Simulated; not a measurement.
TiSb, DFT, LDA, all-electron PAW with datasets made for the crystal, scalar-relativistic, run on 1 thread of Arm Neoverse V1 on a shared host.

The geometry is COD entry 1531830, unchecked; take it as a test cell. The listed cell was then made from it by scaling, straining or moving an atom.

Command: `dft run input.yaml --threads 1 --pin off --max-ram 4096MiB --backend cpu --events-out ev --progress --plain --runs-dir out`

```yaml
crystal:
  lattice:
    - [4.1032991169, 0.0410329912, 0.0410329912]
    - [-2.0161139458, 3.533044779, 0.0150191172]
    - [0.062836, 0.062836, 6.2836]
  atoms:
    - { symbol: Ti, position: [0.0, 0.0, 0.0] }
    - { symbol: Ti, position: [0.0, 0.0, 0.5] }
    - { symbol: Sb, position: [0.3333333333, 0.6666666667, 0.25] }
    - { symbol: Sb, position: [0.6666666667, 0.3333333333, 0.75] }
kpoints:
  mp_grid: { grid: [12, 12, 7] }
scf:
  occupations: { method: fermi_dirac, width: 0.03 }
hamiltonian:
  xc: lda
  pseudopotentials: { kind: all_electron, datasets: crystal }
output:
  forces: true
  stress: true
  eigenvalues: true
  efg: { contact_densities: true }
```

(1) How large is the problem that the program sets up?

(2) About how long does it take, and how much memory does it use?

(3) And the same cell and mesh by PAW (frozen-core files), asked for forces, stress, eigenvalues, efg, on the same hardware?

Answers

(1) 506 irreducible k-points, 763 plane waves at Γ, 39 bands.

(2) 4.4 min of wall time for 13 SCF iterations, with a peak of 2.8 GiB. Times on shared machines scatter by tens of per cent.

(3) 74 s, peak memory 1.2 GiB.
